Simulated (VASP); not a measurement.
MnAu, 4 atoms in the cell. The structure is cubic, space group Pm-3m (No. 221). Conventional cell: a = 3.208 Å, b = 3.208 Å, c = 3.208 Å, α = 90.00°, β = 90.00°, γ = 90.00°. Around Au (site symmetry m-3m) lie 8 Mn at 2.78 Å. Mn (site symmetry m-3m) has 8 Au at 2.78 Å as nearest neighbours. The cell comes from a database or a generator and needn't be the stable form of this composition.

| Property | Result |
| --- | --- |
| Program | VASP 6.6.1 |
| Task | single point |
| Functional | PW91 |
| Dispersion | D4 |
| Potentials or basis | VASP PAW PBE potentials, release 64 (Au, Mn_pv) |
| Cutoff | 520 eV |
| k mesh | 6 × 6 × 8 |
| Occupations | gaussian, width 0.01 eV |
| Spin | collinear spin, ferrimagnetic start |
| Starting moments | [0.0, 0.0, 4.0, -2.0] μB |
| Supercell matrix | [1, 1, 0, -1, 1, 0, 0, 0, 1] |
| Further INCAR settings | ALGO = Fast; EDIFF = 1.00e-06; NBANDS = 36 |

Potentials or basis: VASP PAW PBE potentials, release 64 (Au, Mn_pv).

The run is started by

```bash
$ python run.py
```

Hardware: 1 thread of Intel(R) Xeon(R) Platinum 8488C (Sapphire Rapids), with other jobs on the host.

Problem. How long does it take, and how much memory?

Solution. Run time: 3.3 min on 1 thread of Intel(R) Xeon(R) Platinum 8488C (Sapphire Rapids), with other jobs on the host, peak memory 0.31 GiB. Counts: scf iterations 18, k points 50.
